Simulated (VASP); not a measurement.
# CsH (Fm-3m) in VASP: further runs, part 2 of 2

VASP 6.6.1. The steps go on from the part before.

## 3. Band structure, r2SCAN-EpsX

File POSCAR:

```
CsH
1.0
    0.0000000000      3.1880000000      3.1880000000
    3.1880000000      0.0000000000      3.1880000000
    3.1880000000      3.1880000000      0.0000000000
Cs H
1 1
Direct
    0.0000000000      0.0000000000      0.0000000000
    0.5000000000      0.5000000000      0.5000000000
```

File INCAR.step1:

```
PREC = Accurate ; ENCUT = 520
EDIFF = 1E-8 ; ISMEAR = 0
SIGMA = 0.02 ; LREAL = F
LASPH = T ; NELM = 100
ALGO = Normal ; ISIF = 2
LWAVE = F ; LCHARG = F
GGA = PE ; LEPSILON = T
KPAR = 4
```

File KPOINTS.step1:

```
Automatic mesh
0
G
  8 8 8
  0 0 0
```

File INCAR.step2:

```
PREC = Accurate ; ENCUT = 520
EDIFF = 1E-5 ; ISMEAR = 0
SIGMA = 0.02 ; LREAL = F
LASPH = T ; NELM = 100
ALGO = Normal ; ISIF = 2
LWAVE = T ; LCHARG = F
NBANDS = 12 ; GGA = PE
KPAR = 4
```

File KPOINTS.step2:

```
Automatic mesh
0
Gamma
  6 6 6
```

File INCAR.step3:

```
PREC = Accurate ; ENCUT = 520
EDIFF = 1E-6 ; ISMEAR = 0
SIGMA = 0.02 ; LREAL = F
LASPH = T ; NELM = 100
ALGO = Normal ; ISIF = 2
LWAVE = F ; LCHARG = F
METAGGA = R2SCAN ; LHFCALC = T
AEXX = 0.3259 ; LMIXTAU = T
PRECFOCK = Fast ; HFRCUT = -1
NBANDS = 12 ; ISTART = 1
KPAR = 4
```

File KPOINTS.step3:

```
Automatic mesh
0
Gamma
  6 6 6
```

File KPOINTS_OPT:

```
path GXWKGLUWLK,UX
8
line-mode
reciprocal
 0.0000000000  0.0000000000  0.0000000000  G
 0.5000000000  0.0000000000  0.5000000000  X

 0.5000000000  0.0000000000  0.5000000000  X
 0.5000000000  0.2500000000  0.7500000000  W

 0.5000000000  0.2500000000  0.7500000000  W
 0.3750000000  0.3750000000  0.7500000000  K

 0.3750000000  0.3750000000  0.7500000000  K
 0.0000000000  0.0000000000  0.0000000000  G

 0.0000000000  0.0000000000  0.0000000000  G
 0.5000000000  0.5000000000  0.5000000000  L

 0.5000000000  0.5000000000  0.5000000000  L
 0.6250000000  0.2500000000  0.6250000000  U

 0.6250000000  0.2500000000  0.6250000000  U
 0.5000000000  0.2500000000  0.7500000000  W

 0.5000000000  0.2500000000  0.7500000000  W
 0.5000000000  0.5000000000  0.5000000000  L

 0.5000000000  0.5000000000  0.5000000000  L
 0.3750000000  0.3750000000  0.7500000000  K

 0.6250000000  0.2500000000  0.6250000000  U
 0.5000000000  0.0000000000  0.5000000000  X
```

Potentials or basis: VASP PAW PBE potentials, release 64 (Cs_sv, H).

On the command line:

```console
$ cat potpaw_PBE.64/Cs_sv/POTCAR potpaw_PBE.64/H/POTCAR > POTCAR
$ cp INCAR.step1 INCAR
$ cp KPOINTS.step1 KPOINTS
$ mpirun -np 4 vasp_std > vasp.out
$ cp INCAR.step2 INCAR
$ cp KPOINTS.step2 KPOINTS
$ mpirun -np 4 vasp_std > vasp.out
$ cp INCAR.step3 INCAR
$ cp KPOINTS.step3 KPOINTS
$ mpirun -np 4 vasp_std > vasp.out
```

Results (log left out):

| Property | Result |
| --- | --- |
| Free energy | -22.4264 eV |
| Pressure | -0.1 GPa |
| Band gap on the k mesh | 4.57 eV, direct |
| Band gap along the path | 4.57 eV, direct |

Levels at the corners of the path, in eV from the valence-band top:
```csv
point,band 2,band 3,band 4,band 5,band 6,band 7,band 8,band 9
Γ,-8.62,-8.62,-8.62,-1.86,7.87,7.87,7.87,8.43
X,-9.39,-8.91,-8.91,-1.29,5.53,8.05,10.96,11.09
X,-9.39,-8.91,-8.91,-1.29,5.53,8.05,10.96,11.09
W,-9.16,-9.16,-8.98,-0.81,6.61,6.61,7.87,11.38
W,-9.16,-9.16,-8.98,-0.81,6.61,6.61,7.87,11.38
K,-9.26,-9.15,-8.85,-0.85,5.83,7.28,9.02,9.53
K,-9.26,-9.15,-8.85,-0.85,5.83,7.28,9.02,9.53
Γ,-8.62,-8.62,-8.62,-1.86,7.87,7.87,7.87,8.43
Γ,-8.62,-8.62,-8.62,-1.86,7.87,7.87,7.87,8.43
L,-9.57,-8.72,-8.72,0.00,4.57,7.37,7.37,9.81
L,-9.57,-8.72,-8.72,0.00,4.57,7.37,7.37,9.81
U,-9.26,-9.15,-8.85,-0.85,5.83,7.28,9.02,9.53
U,-9.26,-9.15,-8.85,-0.85,5.83,7.28,9.02,9.53
W,-9.16,-9.16,-8.98,-0.81,6.61,6.61,7.87,11.38
W,-9.16,-9.16,-8.98,-0.81,6.61,6.61,7.87,11.38
L,-9.57,-8.72,-8.72,0.00,4.57,7.37,7.37,9.81
L,-9.57,-8.72,-8.72,0.00,4.57,7.37,7.37,9.81
K,-9.26,-9.15,-8.85,-0.85,5.83,7.28,9.02,9.53
U,-9.26,-9.15,-8.85,-0.85,5.83,7.28,9.02,9.53
X,-9.39,-8.91,-8.91,-1.29,5.53,8.05,10.96,11.09
```

Caveat: the PAW data sets were made with another functional, which shifts forces and pressure a little; spin-orbit coupling is left out, which moves the levels of the heavy elements.

## 4. Band structure, LDA

File INCAR:

```
SYSTEM = CsH
PREC     = Accurate       ! precision mode
ENCUT    = 520            ! plane-wave cutoff, eV
EDIFF    = 1E-6           ! SCF threshold, eV
ISMEAR   = 0              ! smearing method
SIGMA    = 0.02           ! smearing width, eV
LREAL    = .FALSE.        ! projectors in reciprocal space
LASPH    = .TRUE.         ! aspherical terms in the spheres
NELM     = 60             ! most SCF steps
ALGO     = Fast           ! electronic algorithm
ISIF     = 2              ! what is computed and relaxed
LWAVE    = .FALSE.        ! write WAVECAR
LCHARG   = .FALSE.        ! write CHGCAR
GGA      = CA             ! functional
```

File KPOINTS:

```
Automatic mesh
0
G
  8 8 8
  0 0 0
```

POSCAR is that of step 3.

KPOINTS_OPT, as its differences from that of step 3:

```diff
@@ -1,3 +1,3 @@
 path GXWKGLUWLK,UX
-8
+15
 line-mode
```

Potentials or basis: VASP PAW LDA potentials, release 64 (Cs_sv, H).

On the command line:

```console
$ cat potpaw_LDA.64/Cs_sv/POTCAR potpaw_LDA.64/H/POTCAR > POTCAR
$ mpirun -np 1 vasp_std > vasp.out
```

OUTCAR:

```text
SYSTEM = CsH
   PREC = Accurate
   ENCUT = 520
   EDIFF = 1E-6
   ISMEAR = 0
   LREAL = .FALSE.
   LASPH = .TRUE.
   NELM = 60
   ISIF = 2
   GGA = CA

 ion  position               nearest neighbor table
   1  0.000  0.000  0.000-
   2  0.500  0.500  0.500-

  LATTYP: Found a face centered cubic cell.
 ALAT       =     6.3760000000

  Lattice vectors:

 A1 = (   0.0000000000,   3.1880000000,   3.1880000000)
[... 476 lines left out ...]

 [... further k-points ...]

------------------------ aborting loop because EDIFF is reached ----------------------------------------

  FORCE on cell =-STRESS in cart. coord.  units (eV):
  Direction    XX          YY          ZZ          XY          YZ          ZX
  --------------------------------------------------------------------------------------
  -------------------------------------------------------------------------------------
  Total       -0.4961633     -0.4961633     -0.4961633     -0.0000000      0.0000000      0.0000000
  in kB      -12.2673361    -12.2673361    -12.2673361     -0.0000000      0.0000000      0.0000000
  external PRESSURE =     -12.2673361 kB  Pullay stress =       0.0000000 kB

 VOLUME and BASIS-vectors are now :
 -----------------------------------------------------------------------------
  energy-cutoff  :      520.00
  volume of cell :       64.80
      direct lattice vectors                 reciprocal lattice vectors
     0.000000000  3.188000000  3.188000000    -0.156838143  0.156838143  0.156838143
     3.188000000  0.000000000  3.188000000     0.156838143 -0.156838143  0.156838143
     3.188000000  3.188000000  0.000000000     0.156838143  0.156838143 -0.156838143

 POSITION                                       TOTAL-FORCE (eV/Angst)
 -----------------------------------------------------------------------------------
      0.00000      0.00000      0.00000        -0.000000      0.000000      0.000000
      3.18800      3.18800      3.18800         0.000000      0.000000     -0.000000
 -----------------------------------------------------------------------------------
    total drift:                               -0.000000      0.000000      0.000000

  FREE ENERGIE OF THE ION-ELECTRON SYSTEM (eV)
  ---------------------------------------------------
  free  energy   TOTEN  =        -4.8917666692 eV

  energy  without entropy=       -4.8917666692  energy(sigma->0) =       -4.89176667
```

What came out:

```
Free energy             : -4.8918 eV
Pressure                : -1.2 GPa
Band gap on the k mesh  : 1.93 eV, direct
Band gap along the path : 1.94 eV, direct
```

Levels at the corners of the path, in eV from the valence-band top:
```
point  band 2  band 3  band 4  band 5  band 6  band 7  band 8  band 9
    Γ   -7.90   -7.90   -7.90   -1.87    4.98    4.98    4.98    5.66
    X   -8.64   -8.18   -8.18   -1.22    2.85    5.31    7.86    8.08
    X   -8.64   -8.18   -8.18   -1.22    2.85    5.31    7.86    8.08
    W   -8.42   -8.42   -8.23   -0.77    3.90    3.90    4.98    8.24
    W   -8.42   -8.42   -8.23   -0.77    3.90    3.90    4.98    8.25
    K   -8.52   -8.39   -8.12   -0.81    3.15    4.55    6.08    6.54
    K   -8.52   -8.39   -8.12   -0.81    3.15    4.55    6.08    6.54
    Γ   -7.90   -7.90   -7.90   -1.87    4.98    4.98    4.98    5.66
    Γ   -7.90   -7.90   -7.90   -1.87    4.98    4.98    4.98    5.66
    L   -8.77   -7.99   -7.99    0.00    1.94    4.55    4.55    6.99
    L   -8.77   -7.99   -7.99    0.00    1.94    4.55    4.55    6.99
    U   -8.52   -8.39   -8.12   -0.81    3.15    4.55    6.08    6.54
    U   -8.52   -8.39   -8.12   -0.81    3.15    4.55    6.08    6.54
    W   -8.42   -8.42   -8.23   -0.77    3.90    3.90    4.98    8.25
    W   -8.42   -8.42   -8.23   -0.77    3.90    3.90    4.98    8.23
    L   -8.77   -7.99   -7.99    0.00    1.94    4.55    4.55    6.99
    L   -8.77   -7.99   -7.99    0.00    1.94    4.55    4.55    6.99
    K   -8.52   -8.39   -8.12   -0.81    3.15    4.55    6.08    6.54
    U   -8.52   -8.39   -8.12   -0.81    3.15    4.55    6.08    6.54
    X   -8.64   -8.18   -8.18   -1.22    2.85    5.31    7.88    8.08
```

Caveat: spin-orbit coupling is left out, which moves the levels of the heavy elements. Expect the measured gap to be larger: semilocal functionals such as LDA lack the derivative discontinuity.

## 5. Overview

```tsv
level	potentials or basis	k mesh	grid for exact exchange (PRECFOCK)	exchange at q = 0	share of exact exchange	gap on the mesh (eV)	pressure (GPa)
PBE0	VASP PAW PBE potentials, release 64 (Cs_sv, H)	6 × 6 × 6	Fast	truncated	-	3.96	0.1
r2SCAN-EpsX	VASP PAW PBE potentials, release 64 (Cs_sv, H)	6 × 6 × 6	Fast	truncated	0.3259	4.57	-0.1
LDA	VASP PAW LDA potentials, release 64 (Cs_sv, H)	8 × 8 × 8	-	-	-	1.93	-1.2
```

Alike in all rows: task band structure; no spin polarisation; cell as given; cutoff (eV) 520; smearing gaussian 0.02 eV.

Caveats: spin-orbit coupling is left out, which moves the levels of the heavy elements; the PAW data sets were made with another functional, which shifts forces and pressure a little (some runs).

Absolute energies hang on the potentials; compare differences alone.
